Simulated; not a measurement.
Several inputs for K2HfF6

Cell: a computed structure from the Materials Project (it need not be an observed phase), its atoms then relaxed with PBE in this cell.

```cif
data_K2HfF6
_symmetry_space_group_name_H-M 'C2/c'
_symmetry_Int_Tables_number 15
_cell_length_a 6.5232
_cell_length_b 11.3354
_cell_length_c 6.8310
_cell_angle_alpha 90.000
_cell_angle_beta 90.920
_cell_angle_gamma 90.000
loop_
_atom_site_label
_atom_site_type_symbol
_atom_site_symmetry_multiplicity
_atom_site_Wyckoff_symbol
_atom_site_fract_x
_atom_site_fract_y
_atom_site_fract_z
K K 8 f 0.4814 0.8443 0.9985
Hf Hf 4 e 0.5000 0.5502 0.7500
F7 F 8 f 0.5306 0.3993 0.9520
F11 F 8 f 0.3075 0.3027 0.2256
F13 F 8 f 0.7067 0.9881 0.7775
```

One atom of each set is listed; the run and its k-mesh use a cell of 18 atoms with edges of 6.54, 6.54, 6.83 Å.

Reference run. Computed with an electronic-structure code: DFT, PBE, plane waves and PAW, scalar-relativistic, 420 eV cutoff, Γ-centred 4×4×3 k-points, Fermi–Dirac smearing 0.02 eV.

It gives V_zz (10²¹ V/m²) Hf 21.9 (η 0.96), F7 5.61 (η 0.86), K -1.10 (η 0.18), among others. Each of these runs changes the input as listed (caps on SCF iterations aside):

A. basis.xc_grid: not typed → 4
B. basis.ecutwfc: not typed → 500 eV
C. accuracy: not typed → low
D. scf.mixing.preconditioner: not typed → kerker
E. hamiltonian.xc: pbe → r2scan; scf.occupations.method: fermi_dirac → methfessel_paxton; scf.occupations.width: 0.02 → 0.1
F. crystal.symmetry: not typed → {detect: false}

Question: How does each run end, and how far do the gradients move?

Answer: 

```json
{"run": "A", "Hf V_zz (η)": "21.9 (0.96)", "F7 V_zz (η)": "5.61 (0.86)", "K V_zz (η)": "-1.10 (0.18)", "largest change of a gradient tensor, all atoms": "0.00", "note": "converged"}
{"run": "B", "Hf V_zz (η)": "21.9 (0.96)", "F7 V_zz (η)": "5.63 (0.86)", "K V_zz (η)": "-1.10 (0.18)", "largest change of a gradient tensor, all atoms": "0.03", "note": "converged"}
{"run": "C", "Hf V_zz (η)": "21.9 (0.96)", "F7 V_zz (η)": "5.61 (0.86)", "K V_zz (η)": "-1.10 (0.18)", "largest change of a gradient tensor, all atoms": "0.00", "note": "converged"}
{"run": "D", "Hf V_zz (η)": "21.9 (0.96)", "F7 V_zz (η)": "5.61 (0.86)", "K V_zz (η)": "-1.10 (0.18)", "largest change of a gradient tensor, all atoms": "0.00", "note": "converged"}
{"run": "E", "Hf V_zz (η)": "22.3 (0.95)", "F7 V_zz (η)": "5.54 (0.84)", "K V_zz (η)": "-1.13 (0.18)", "largest change of a gradient tensor, all atoms": "0.37", "note": "converged; another functional; cutoff taken 500 eV"}
{"run": "F", "Hf V_zz (η)": "21.9 (0.96)", "F7 V_zz (η)": "5.61 (0.86)", "K V_zz (η)": "-1.10 (0.18)", "largest change of a gradient tensor, all atoms": "0.00", "note": "converged"}
```

Run E moves them most, on Hf (V_zz from 21.9 to 22.3); against its own size the tensor moves most on K among sites above 0.3 (by 0.06, V_zz from -1.10 to -1.13).

In run E the shift comes from hamiltonian.xc: the other keys steer the path to self-consistency or leave the density as it is (the gap is far wider than the smearing).

On the reference run: Without spin–orbit coupling the gradients at and beside Hf can be off by some per cent, at some sites by more.

Cost: 7 timed runs behind this (inputs of 18 atoms) took 34 to 67 s of wall time each (median 40 s), on 4 threads of Intel Xeon at 2.5 GHz (Skylake/Cascade Lake). Launch command: `dft run input.yaml --threads 4 --pin off --max-ram 8192MiB --backend cpu --events-out ev --progress --plain --runs-dir out`. The hosts were shared, so the times are rough. The program was a development build.
